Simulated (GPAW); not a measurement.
# SnSe2 (P-3m1) in GPAW: further runs, part 2 of 2

GPAW 26.7.0.

**3. Optical spectrum by the Bethe-Salpeter equation, PBEsol**

run.py reads:

```python
import numpy as np
from ase.dft.bandgap import bandgap
from ase.io import read, write
from gpaw import GPAW, PW, setup_paths
from gpaw.response.bse import BSE

setup_paths.insert(0, '.')

atoms = read('SnSe2.xyz')

calc = GPAW(mode=PW(500),
            xc='PBEsol',
            kpts={'size': (7, 7, 4), 'gamma': True},
            occupations={'name': 'fermi-dirac', 'width': 0.001},
            nbands=24,
            convergence={'density': 1e-06},
            maxiter=150,
            txt='gpaw.txt')
atoms.calc = calc
energy = atoms.get_potential_energy()
calc.write('gs.gpw')
write('result.traj', atoms)
print(f'Energy: {energy:.6f} eV')
print('Fermi level:', round(calc.get_fermi_level(), 4), 'eV')
print(f'Gap: {bandgap(calc)[0]:.4f} eV, direct: {bandgap(calc, direct=True)[0]:.4f} eV')

dense = calc.fixed_density(kpts={'size': (7, 7, 4), 'gamma': True},
                           nbands=79, convergence={'bands': 73, 'eigenstates': 1e-7},
                           update_fermi_level=True, txt='dense.txt')
dense.write('dense.gpw', mode='all')
gap = bandgap(dense, direct=True)[0]
print(f'Direct gap on the dense mesh: {gap:.4f} eV')

bse = BSE('dense.gpw',
          ecut=40,
          valence_bands=range(10, 13),
          conduction_bands=range(13, 14),
          nbands=73,
          mode='BSE',
          integrate_gamma='sphere',
          direction=0,
          txt='bse.txt',
          eshift=0.81)
bse.get_dielectric_function(w_w=np.linspace(0, 11, 221), eta=0.1, filename='bse.csv', write_eig='eig.dat')
_, energies, weights = np.loadtxt('eig.dat', unpack=True)
bright = energies[weights > 1e-3 * weights.max()]
print(f'Lowest exciton {energies.min():.4f} eV, lowest bright one {bright.min():.4f} eV')
```

SnSe2.xyz reads:

```xyz
3
Lattice="3.8110000000 0.0000000000 0.0000000000 -1.9055000000 3.3004228138 0.0000000000 0.0000000000 0.0000000000 6.1360000000" Properties=species:S:1:pos:R:3 pbc="T T T"
Sn     0.0000000000      0.0000000000      0.0000000000
Se     1.9055000002      1.1001409378      4.6081360000
Se    -0.0000000002      2.2002818760      1.5278640000
```

Potentials or basis: PAW data sets generated in the run's folder for this functional, pw.

The run is started by

```bash
gpaw-setup -x -f PBEsol Se Sn
OMP_NUM_THREADS=1 python run.py
```

gpaw.txt:

```text
__  _  _
 | _ |_)|_||  |
 |__||  | ||/\| - 26.7.0

Input parameters:
  mode=PW(ecut=500.0),
  convergence={'density': 1e-06},
  kpts=MonkhorstPack(size=(7, 7, 4), gamma=True),
  maxiter=150,
  nbands=24,
  occupations=Occupations(name='fermi-dirac', width=0.001),
  xc=XC(name='PBEsol')

Diagonalizing LCAO Hamiltonian
Converting LCAO to pw mode

             Se

         Se

       Sn

Atoms  # Å, Bohr magnetons
|   | symbol |         x |        y |        z |    initial magnetic moments |
|---|--------|-----------|----------|----------|-----------------------------|
| 0 |     Sn |  0.000000 | 0.000000 | 0.000000 | ( 0.0000,  0.0000,  0.0000) |
| 1 |     Se |  1.905500 | 1.100141 | 4.608136 | ( 0.0000,  0.0000,  0.0000) |
| 2 |     Se | -0.000000 | 2.200282 | 1.527864 | ( 0.0000,  0.0000,  0.0000) |

Unit cell  # Å
| periodic |         x |        y |        z |  lengths |     angles |
|----------|-----------|----------|----------|----------|------------|
|      yes |  3.811000 | 0.000000 | 0.000000 | 3.811000 |  90.000000 |
|      yes | -1.905500 | 3.300423 | 0.000000 | 3.811000 |  90.000000 |
|      yes |  0.000000 | 0.000000 | 6.136000 | 6.136000 | 120.000000 |

Number of symmetries: 12
Symmetry operations  # r_c * U_cc + t_c -> r_c
|    | kind |            matrix            |
|----|------|------------------------------|
|  0 |  σ   |  1, 1, 0,  0,-1, 0,  0, 0, 1 |
|  1 |  S6  |  1, 1, 0, -1, 0, 0,  0, 0,-1 |
|  2 |  E   |  1, 0, 0,  0, 1, 0,  0, 0, 1 |
|  3 |  C2  |  1, 0, 0, -1,-1, 0,  0, 0,-1 |
|  4 |  C2  |  0, 1, 0,  1, 0, 0,  0, 0,-1 |
|  5 |  C3  |  0, 1, 0, -1,-1, 0,  0, 0, 1 |
|  6 |  S6  |  0,-1, 0,  1, 1, 0,  0, 0,-1 |
|  7 |  σ   |  0,-1, 0, -1, 0, 0,  0, 0, 1 |
|  8 |  σ   | -1, 0, 0,  1, 1, 0,  0, 0, 1 |
|  9 |  i   | -1, 0, 0,  0,-1, 0,  0, 0,-1 |
| 10 |  C3  | -1,-1, 0,  1, 0, 0,  0, 0, 1 |
| 11 |  C2  | -1,-1, 0,  0, 1, 0,  0, 0,-1 |

BZ-sampling:
  Number of BZ points: 196
  Number of IBZ points: 28

  Monkhorst-Pack size: [7, 7, 4]
  Monkhorst-Pack shift: [0.0, 0.0, 0.125]

K-points  # in reciprocal-cell coordinates
|     |                                coordinates |     weight |
|-----|--------------------------------------------|------------|
|   0 | (  0.00000000,   0.00000000,   0.00000000) | 0.00510204 |
|   1 | (  0.00000000,   0.00000000,   0.25000000) | 0.01020408 |
|   2 | (  0.00000000,   0.00000000,   0.50000000) | 0.00510204 |
|   3 | (  0.14285714,   0.00000000,  -0.25000000) | 0.03061224 |
|   4 | (  0.14285714,   0.00000000,   0.00000000) | 0.03061224 |
|   5 | (  0.14285714,   0.00000000,   0.25000000) | 0.03061224 |
|   6 | (  0.14285714,   0.00000000,   0.50000000) | 0.03061224 |
|   7 | (  0.28571429,  -0.14285714,   0.00000000) | 0.03061224 |
|   8 | (  0.28571429,  -0.14285714,   0.25000000) | 0.06122449 |
|   9 | (  0.28571429,  -0.14285714,   0.50000000) | 0.03061224 |
| ... |                                            |            |
|  27 | (  0.42857143,   0.42857143,   0.50000000) | 0.03061224 |

Plane wave coefficients: 1976
Cutoff: 500.0 eV

Spin-components: 1 (collinear spins)
Bands:           24
Projectors:      16
Spin-degeneracy: 2
Datatype:        complex128

Parallelization:
  kpt:    1
  domain: 1
  band:   1

Density:
  Valence electrons: 26.0
  Components: 1
  Grid points: [20 20 32]
  Charge: 0.0  # |e|

Potential:
  Grid points: [20 20 32]

species:
  Sn:
    name:    Tin
    Z:       50.0
    valence: 14
    core:    36
    charge:  0.0  # [|e|]
    compensation charges:
      type: gauss
      rc: 0.38  # [Å]
      lmax: 2
    cutoffs:
      filter: 2.23  # [Å]
      core: 2.35  # [Å]
    projectors
    | kind |    occ | energy [eV] | rcut [Å] |
    |------|--------|-------------|----------|
    |   5s |  2.000 |     -10.584 |    1.201 |
    |   5p |  2.000 |      -3.711 |    1.270 |
    |   4d | 10.000 |     -25.798 |    1.185 |
    |    s |        |      16.628 |    1.201 |
    |    p |        |      23.501 |    1.270 |
    |    d |        |       1.413 |    1.185 |

    Using partial waves for Sn as LCAO basis

  Se:
    name:    Selenium
    Z:       34.0
    valence: 6
    core:    28
    charge:  0.0  # [|e|]
    compensation charges:
      type: gauss
      rc: 0.27  # [Å]
      lmax: 2
    cutoffs:
      filter: 1.77  # [Å]
      core: 2.67  # [Å]
    projectors
    | kind |    occ | energy [eV] | rcut [Å] |
    |------|--------|-------------|----------|
    |   4s |  2.000 |     -17.281 |    0.847 |
    |   4p |  4.000 |      -6.511 |    1.005 |
    |    s |        |       9.930 |    0.847 |
    |    p |        |      20.700 |    1.005 |
    |    d |        |       0.000 |    0.847 |

    Using partial waves for Se as LCAO basis

Reference energy: -300052.566556  # eV

eigensolver:
  PPCG
  Converge bands: occupied
  niter=2

density mixing:
  MSR1-Mixer
  Pratt-step length: 0.05
  Maximum mixing coefficient: 0.75
  Old densities: 10
  SVD Regularization: 0.005
  Good broyden scale: 1.0
  Trust region scale: 1.0
  Backstep threshold: 4.0
  History deletion threshold: 6.0
  Fourier metric: weight=20.0, sigma=0.015

occupation numbers:
  Fermi-Dirac:
    width: 0.0010  # eV

poisson solver:
  ecut: 4000.0  # eV

xc functional:
  name: PBEsol with 2 nearest neighbor stencil

convergence criteria:
- Maximum integral of absolute [dens]ity change: 1e-06 electrons / valence electron
- Maximum [total energy] change in last 3 cyles: 0.0005 eV / valence electron
- Maximum integral of absolute [eigenst]ate change: 4e-08 eV^2 / valence electron
maximum number of iterations: 150

SCF iterations
|iter     | |      energy | eigst |  dens |
|---------|-|-------------|-------|-------|
|iter:   1| |  -13.377121 | +0.01 |       |
|iter:   2| |  -13.328594 | -2.23 | -1.25 |
|iter:   3| |  -13.148727 | -2.09 | -1.28 |
|iter:   4| |  -13.140449 | -2.85 | -1.80 |
|iter:   5| |  -13.140102c| -4.30 | -2.40 |
|iter:   6| |  -13.140026c| -4.71 | -2.68 |
|iter:   7| |  -13.140039c| -5.94 | -3.42 |
|iter:   8| |  -13.140041c| -6.94 | -4.03 |
|iter:   9| |  -13.140041c| -7.47c| -4.78 |
|iter:  10| |  -13.140041c| -8.05c| -5.49 |
|iter:  11| |  -13.140041c| -8.50c| -6.03c|

Converged in 11 steps
Energy contributions relative to reference atoms: (reference = -300052.566556)

Energy contributions:
  Kinetic:          26.163866
  Coulomb:         -23.654397
  Zero:             -0.123832
  External:          0.000000
  Xc:              -15.525677
  Entropy:          -0.000000
  Spinorbit:         0.000000
  ----------------------------
  Free energy:     -13.140041
  Extrapolated:    -13.140041

dipole moment: (-6.368079, -11.029836, -20.506183)  # |e|*Ang

Fermi level: 5.499
Eigenvalues  # (at kpt = [0.000, 0.000, 0.000])
| band index |      eig [eV] | occ [0-2] |
|------------|---------------|-----------|
|          0 |       -16.162 |     2.000 |
|        ... |               |           |
|          5 |        -9.001 |     2.000 |
|          6 |        -7.210 |     2.000 |
|          7 |        -1.076 |     2.000 |
|          8 |         4.311 |     2.000 |
|          9 |         4.311 |     2.000 |
|         10 |         4.629 |     2.000 |
[... 8 lines left out ...]
|         19 |        13.923 |     0.000 |
|         20 |        14.512 |     0.000 |
|        ... |               |           |
|         23 |        15.768 |     0.000 |

Gap: 0.743 eV
Transition (v -> c):
  (s=0, k=0, n=12, [0.00, 0.00, 0.00]) -> (s=0, k=18, n=13, [0.43, 0.00, -0.25])
Direct/indirect transitions are different
Direct gap: 1.006 eV
Transition at: (s=0, k=0, n=12, [0.00, 0.00, 0.00])
# Writing to gs.gpw (mode='')
```

Results:

```yaml
Free_energy: -13.1400 eV
Band_gap_on_the_k_mesh_mean-field_level: 0.74 eV, indirect (least direct gap 1.01 eV)
Exciton_binding_energy: 0.12 eV
```

Lowest exciton energies (eV): 1.69, 1.88, 1.89, 1.89, 1.93, 1.93, 1.93, 2.06

Caveat: the band lists can cut through equal levels, which moves peak heights; on so coarse a mesh excitons come out too strongly bound; on this mesh the treatment of q = 0 moves the result by about a tenth of an eV; the long-wavelength limit can be off by a per cent or two; the static dielectric constant lacks the antiresonant part and is too small; spectra need much finer meshes, so this one isn't converged; spin-orbit coupling is left out, which moves the levels of the heavy elements; an odd mesh through Γ misses points on the zone boundary, where band edges often lie; this functional lacks dispersion, which binds the layers, so the pressure and a relaxed spacing across them are unreliable.

**4. Band structure, PBEsol, 23.71 Å³/atom**

run.py reads:

```python
from ase import Atoms
from ase.dft.bandgap import bandgap
from ase.io import write
from ase.units import GPa
from gpaw import GPAW, PW, setup_paths

setup_paths.insert(0, '.')

atoms = Atoms(['Sn', 'Se', 'Se'],
              cell=[[3.65856, 0.0, 0.0],
                    [-1.82928, 3.1684059012, 0.0],
                    [0.0, 0.0, 6.136]],
              scaled_positions=[[0.0, 0.0, 0.0],
                                [0.6666666667, 0.3333333333, 0.751],
                                [0.3333333333, 0.6666666667, 0.249]],
              pbc=True)

calc = GPAW(mode=PW(600),
            xc='PBEsol',
            kpts={'size': (5, 5, 3), 'gamma': True},
            occupations={'name': 'fermi-dirac', 'width': 0.05},
            nbands=24,
            convergence={'density': 1e-05, 'energy': 1e-05},
            maxiter=150,
            txt='gpaw.txt')
atoms.calc = calc
energy = atoms.get_potential_energy()
forces = atoms.get_forces()
stress = atoms.get_stress()
calc.write('gs.gpw')
write('result.traj', atoms)
print(f'Energy: {energy:.6f} eV')
print('Forces (eV/A):')
print(forces.round(4))
print('Stress (GPa):', (stress / GPa).round(3))
print('Fermi level:', round(calc.get_fermi_level(), 4), 'eV')
print(f'Gap: {bandgap(calc)[0]:.4f} eV, direct: {bandgap(calc, direct=True)[0]:.4f} eV')

path = atoms.cell.bandpath('GMKGALHA,LM,KH', npoints=100, eps=1e-4)
bs_calc = calc.fixed_density(kpts=path, symmetry='off', nbands=39,
                             convergence={'bands': 'CBM+6.0', 'eigenstates': 1e-6}, txt='bands.txt')
bs = bs_calc.band_structure()
bs.write('bs.json')
print(f'Gap on the path: {bandgap(bs_calc)[0]:.4f} eV')
```

The run is started by

```bash
gpaw-setup -f PBEsol Se Sn
OMP_NUM_THREADS=1 python run.py
```

Results (log left out):

```yaml
Free_energy: -12.8937 eV
Pressure: 10.1 GPa
Largest_force: 1.216 eV/Å
Band_gap_on_the_k_mesh: 0.83 eV, indirect (least direct gap 1.37 eV)
Band_gap_along_the_path: 0.73 eV, indirect (least direct gap 1.32 eV)
```

Caveat: the density grid can change from cell to cell, which puts small steps into energies and stress; spin-orbit coupling is left out, which moves the levels of the heavy elements; the mesh misses the band edges, which the band path finds closer together; this functional lacks dispersion, which binds the layers, so the pressure and a relaxed spacing across them are unreliable; forces of over 1 eV/Å show positions far from the minimum, so gaps and moduli don't describe the material at rest.

**5. Band structure, PBEsol, 24.71 Å³/atom**

Edit run.py of step 4 so:

```diff
@@ -9,4 +9,4 @@
 atoms = Atoms(['Sn', 'Se', 'Se'],
-              cell=[[3.65856, 0.0, 0.0],
-                    [-1.82928, 3.1684059012, 0.0],
+              cell=[[3.73478, 0.0, 0.0],
+                    [-1.86739, 3.2344143575, 0.0],
                     [0.0, 0.0, 6.136]],
```

The run is started by

```bash
gpaw-setup -f PBEsol Se Sn
OMP_NUM_THREADS=1 python run.py
```

It converged, with:

```yaml
Free_energy: -13.0464 eV
Pressure: 5.9 GPa
Largest_force: 0.845 eV/Å
Band_gap_on_the_k_mesh: 0.83 eV, indirect (least direct gap 1.34 eV)
Band_gap_along_the_path: 0.77 eV, indirect (least direct gap 1.29 eV)
```

Caveat: the density grid can change from cell to cell, which puts small steps into energies and stress; spin-orbit coupling is left out, which moves the levels of the heavy elements; this functional lacks dispersion, which binds the layers, so the pressure and a relaxed spacing across them are unreliable.
